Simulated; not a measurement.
Geometry optimisation: input, command and trajectory.

```yaml
crystal:
  lattice:
    - [13.4, 0.0, 0.0]
    - [0.0, 14.1, 0.0]
    - [0.0, 0.0, 12.3]
  atoms:
    - { symbol: H, position: [0.5276641666, 0.673915983, 0.4747473803] }
    - { symbol: H, position: [0.3591312178, 0.6143564179, 0.4779677197] }
    - { symbol: H, position: [0.3609710677, 0.4356095707, 0.4255460823] }
    - { symbol: H, position: [0.3368669136, 0.455410686, 0.5637462247] }
    - { symbol: H, position: [0.4697288248, 0.326084017, 0.5205378039] }
    - { symbol: H, position: [0.5013746073, 0.4115118041, 0.6195936996] }
    - { symbol: H, position: [0.5634701578, 0.4232924485, 0.3804063004] }
    - { symbol: H, position: [0.6420340093, 0.3849596015, 0.486786787] }
    - { symbol: H, position: [0.6631330864, 0.5591637438, 0.4345943009] }
    - { symbol: H, position: [0.6384133431, 0.540901449, 0.5733101628] }
    - { symbol: C, position: [0.51496702, 0.5977669157, 0.4837811975] }
    - { symbol: C, position: [0.4213084745, 0.5648378112, 0.4865840351] }
    - { symbol: C, position: [0.395371792, 0.4620884876, 0.5012905158] }
    - { symbol: C, position: [0.4860300135, 0.4017863864, 0.5324868071] }
    - { symbol: C, position: [0.5784574077, 0.4313247339, 0.4679813454] }
    - { symbol: C, position: [0.6050790497, 0.534780157, 0.4913972492] }
basis:
  ecutwfc: 420
kpoints:
  mp_grid: { grid: [1, 1, 1] }
hamiltonian:
  xc: pbe
  dispersion: d3bj
scf:
  occupations: { method: gaussian, width: 0.01 }
output:
  forces: true
  eigenvalues: true
relax:
  adjacent_minimum: "off"
  f_tol: 0.01
  max_steps: 60
```

```bash
dft run input.yaml --threads 8 --pin off --max-ram 16384MiB --backend cpu --events-out ev --progress --plain --runs-dir out
```

Computed with an electronic-structure code, DFT PBE+D3(BJ), scalar-relativistic, plane waves, PAW.

Of 7 frames 7 are shown, positions in Å and forces in eV/Å; the SCF threshold varies from step to step.

```xyz
16
Lattice="13.4000 0.0000 0.0000 0.0000 14.1000 0.0000 0.0000 0.0000 12.3000" Properties=species:S:1:pos:R:3:forces:R:3 pbc="T T T" step=1 free_energy_over_end_meV_per_atom=0.30
H     7.0707    9.5022    5.8394    0.0000    0.0050    0.0050
H     4.8124    8.6624    5.8790   -0.0140    0.0310    0.0060
H     4.8370    6.1421    5.2342    0.0100   -0.0500   -0.0050
H     4.5140    6.4213    6.9341   -0.0240   -0.0090   -0.0080
H     6.2944    4.5978    6.4026   -0.0060    0.0040    0.0080
H     6.7184    5.8023    7.6210    0.0210   -0.0080    0.0800
H     7.5505    5.9684    4.6790   -0.0200   -0.0040   -0.0190
H     8.6033    5.4279    5.9875    0.0120   -0.0310    0.0260
H     8.8860    7.8842    5.3455    0.0020    0.0440   -0.0030
H     8.5547    7.6267    7.0517    0.0150    0.0110   -0.0200
C     6.9006    8.4285    5.9505    0.0020    0.0790    0.0060
C     5.6455    7.9642    5.9850   -0.0050    0.0430    0.0130
C     5.2980    6.5154    6.1659   -0.0380   -0.0040   -0.0300
C     6.5128    5.6652    6.5496   -0.0110   -0.0430   -0.0430
C     7.7513    6.0817    5.7562    0.0260   -0.0420   -0.0110
C     8.1081    7.5404    6.0442    0.0320   -0.0260   -0.0050
16
Lattice="13.4000 0.0000 0.0000 0.0000 14.1000 0.0000 0.0000 0.0000 12.3000" Properties=species:S:1:pos:R:3:forces:R:3 pbc="T T T" step=2 free_energy_over_end_meV_per_atom=0.14
H     7.0710    9.5062    5.8519    0.0050   -0.0010    0.0130
H     4.8120    8.6678    5.8909   -0.0010    0.0100    0.0100
H     4.8499    6.1378    5.2232    0.0150   -0.0130   -0.0040
H     4.5048    6.4153    6.9183   -0.0080   -0.0030   -0.0090
H     6.2918    4.5982    6.4089   -0.0010    0.0010    0.0020
H     6.7152    5.8038    7.6268    0.0050    0.0030    0.0260
H     7.5487    5.9583    4.6827   -0.0040   -0.0070   -0.0040
H     8.6024    5.4234    5.9961    0.0040    0.0000    0.0100
H     8.8782    7.8896    5.3311   -0.0050    0.0080   -0.0100
H     8.5680    7.6312    7.0387    0.0100    0.0090   -0.0100
C     6.9006    8.4318    5.9570   -0.0140    0.0070   -0.0140
C     5.6450    7.9674    5.9899   -0.0080    0.0200   -0.0010
C     5.2980    6.5152    6.1599   -0.0220   -0.0050    0.0010
C     6.5116    5.6656    6.5534   -0.0090   -0.0060   -0.0110
C     7.7519    6.0783    5.7592    0.0090   -0.0140   -0.0230
C     8.1087    7.5409    6.0373    0.0230   -0.0100    0.0240
16
Lattice="13.4000 0.0000 0.0000 0.0000 14.1000 0.0000 0.0000 0.0000 12.3000" Properties=species:S:1:pos:R:3:forces:R:3 pbc="T T T" step=3 free_energy_over_end_meV_per_atom=0.04
H     7.0717    9.5093    5.8847    0.0050   -0.0130   -0.0100
H     4.8108    8.6756    5.9204    0.0160   -0.0140   -0.0030
H     4.8737    6.1341    5.2004    0.0120    0.0170    0.0070
H     4.4872    6.4044    6.8887    0.0180    0.0030   -0.0160
H     6.2899    4.6006    6.4244    0.0020   -0.0020    0.0020
H     6.7077    5.8173    7.6345   -0.0060    0.0100   -0.0300
H     7.5491    5.9387    4.6878    0.0110   -0.0010    0.0140
H     8.6022    5.4209    6.0115   -0.0070    0.0110   -0.0070
H     8.8638    7.8901    5.3022   -0.0080   -0.0190   -0.0050
H     8.5907    7.6404    7.0160   -0.0100    0.0040   -0.0120
C     6.8997    8.4325    5.9624    0.0000   -0.0260    0.0360
C     5.6429    7.9700    5.9957   -0.0130    0.0060    0.0090
C     5.2968    6.5141    6.1484    0.0020   -0.0110    0.0050
C     6.5091    5.6694    6.5596   -0.0100    0.0060    0.0140
C     7.7524    6.0732    5.7632   -0.0080    0.0110    0.0010
C     8.1099    7.5402    6.0255   -0.0030    0.0170   -0.0040
16
Lattice="13.4000 0.0000 0.0000 0.0000 14.1000 0.0000 0.0000 0.0000 12.3000" Properties=species:S:1:pos:R:3:forces:R:3 pbc="T T T" step=4 free_energy_over_end_meV_per_atom=0.01
H     7.0729    9.5078    5.8959   -0.0020   -0.0020    0.0010
H     4.8106    8.6759    5.9329    0.0020    0.0000    0.0010
H     4.8892    6.1398    5.1870   -0.0070    0.0010    0.0000
H     4.4807    6.3963    6.8734   -0.0040   -0.0010   -0.0050
H     6.2899    4.6013    6.4335    0.0010   -0.0020    0.0050
H     6.7034    5.8295    7.6350   -0.0030   -0.0020    0.0050
H     7.5495    5.9317    4.6918    0.0050   -0.0020   -0.0050
H     8.6015    5.4225    6.0178    0.0010   -0.0020   -0.0030
H     8.8532    7.8850    5.2859    0.0020    0.0020    0.0020
H     8.6005    7.6434    7.0052    0.0080    0.0050   -0.0020
C     6.8989    8.4314    5.9709    0.0150    0.0040   -0.0030
C     5.6423    7.9702    6.0033   -0.0150   -0.0050    0.0040
C     5.2975    6.5131    6.1434    0.0070    0.0010   -0.0020
C     6.5074    5.6712    6.5622   -0.0020    0.0030   -0.0010
C     7.7511    6.0720    5.7661   -0.0010    0.0030    0.0010
C     8.1090    7.5397    6.0210   -0.0060   -0.0030    0.0000
16
Lattice="13.4000 0.0000 0.0000 0.0000 14.1000 0.0000 0.0000 0.0000 12.3000" Properties=species:S:1:pos:R:3:forces:R:3 pbc="T T T" step=5 free_energy_over_end_meV_per_atom=0.00
H     7.0729    9.5078    5.9007    0.0000    0.0010    0.0020
H     4.8106    8.6765    5.9384    0.0000    0.0010    0.0010
H     4.8920    6.1407    5.1826    0.0010    0.0010   -0.0020
H     4.4770    6.3935    6.8670    0.0020    0.0000   -0.0010
H     6.2899    4.6014    6.4380    0.0010    0.0010   -0.0010
H     6.7009    5.8328    7.6363    0.0000    0.0010   -0.0020
H     7.5509    5.9290    4.6925   -0.0020    0.0000    0.0010
H     8.6013    5.4218    6.0194    0.0000    0.0010    0.0010
H     8.8506    7.8848    5.2809   -0.0020   -0.0010    0.0000
H     8.6062    7.6459    7.0005    0.0000    0.0000    0.0000
C     6.8994    8.4312    5.9729   -0.0470   -0.0120    0.0020
C     5.6416    7.9699    6.0057    0.0430    0.0190   -0.0060
C     5.2972    6.5126    6.1410   -0.0020   -0.0070    0.0080
C     6.5067    5.6718    6.5633   -0.0020    0.0000   -0.0030
C     7.7511    6.0714    5.7669    0.0000    0.0010    0.0020
C     8.1093    7.5398    6.0192    0.0080   -0.0060   -0.0030
16
Lattice="13.4000 0.0000 0.0000 0.0000 14.1000 0.0000 0.0000 0.0000 12.3000" Properties=species:S:1:pos:R:3:forces:R:3 pbc="T T T" step=6 free_energy_over_end_meV_per_atom=0.00
H     7.0726    9.5078    5.9053    0.0000    0.0000   -0.0020
H     4.8108    8.6770    5.9410   -0.0010    0.0000    0.0000
H     4.8947    6.1412    5.1801    0.0000   -0.0010    0.0000
H     4.4757    6.3925    6.8640    0.0000    0.0010    0.0000
H     6.2898    4.6015    6.4395    0.0000    0.0000   -0.0010
H     6.6998    5.8346    7.6366    0.0000    0.0000    0.0010
H     7.5512    5.9267    4.6935    0.0000    0.0000    0.0000
H     8.6014    5.4220    6.0216    0.0000    0.0000    0.0010
H     8.8483    7.8843    5.2770   -0.0010    0.0000    0.0000
H     8.6087    7.6470    6.9976    0.0000    0.0000    0.0000
C     6.8989    8.4310    5.9740   -0.0040    0.0000    0.0010
C     5.6418    7.9701    6.0061    0.0040    0.0020    0.0030
C     5.2973    6.5125    6.1399   -0.0010   -0.0020   -0.0020
C     6.5064    5.6721    6.5638    0.0000    0.0010    0.0000
C     7.7511    6.0709    5.7677    0.0000    0.0000   -0.0010
C     8.1092    7.5396    6.0177    0.0020   -0.0020    0.0010
16
Lattice="13.4000 0.0000 0.0000 0.0000 14.1000 0.0000 0.0000 0.0000 12.3000" Properties=species:S:1:pos:R:3:forces:R:3 pbc="T T T" step=7 free_energy_over_end_meV_per_atom=0.00
H     7.0726    9.5078    5.9053    0.0000    0.0000   -0.0020
H     4.8108    8.6770    5.9410   -0.0010    0.0000    0.0000
H     4.8947    6.1412    5.1801    0.0000   -0.0010    0.0000
H     4.4757    6.3925    6.8640    0.0000    0.0010    0.0000
H     6.2898    4.6015    6.4395    0.0000    0.0000   -0.0010
H     6.6998    5.8346    7.6366    0.0000    0.0000    0.0010
H     7.5512    5.9267    4.6935    0.0000    0.0000    0.0000
H     8.6014    5.4220    6.0216    0.0000    0.0000    0.0010
H     8.8483    7.8843    5.2770   -0.0010    0.0000    0.0000
H     8.6087    7.6470    6.9976    0.0000    0.0000    0.0000
C     6.8989    8.4310    5.9740   -0.0040    0.0000    0.0010
C     5.6418    7.9701    6.0061    0.0040    0.0020    0.0030
C     5.2973    6.5125    6.1399   -0.0010   -0.0020   -0.0020
C     6.5064    5.6721    6.5638    0.0000    0.0010    0.0000
C     7.7511    6.0709    5.7677    0.0000    0.0000   -0.0010
C     8.1092    7.5396    6.0177    0.0020   -0.0020    0.0010
```

Time: 11 s on 8 threads of Arm Neoverse V1 (shared host), peak memory 1.2 GiB.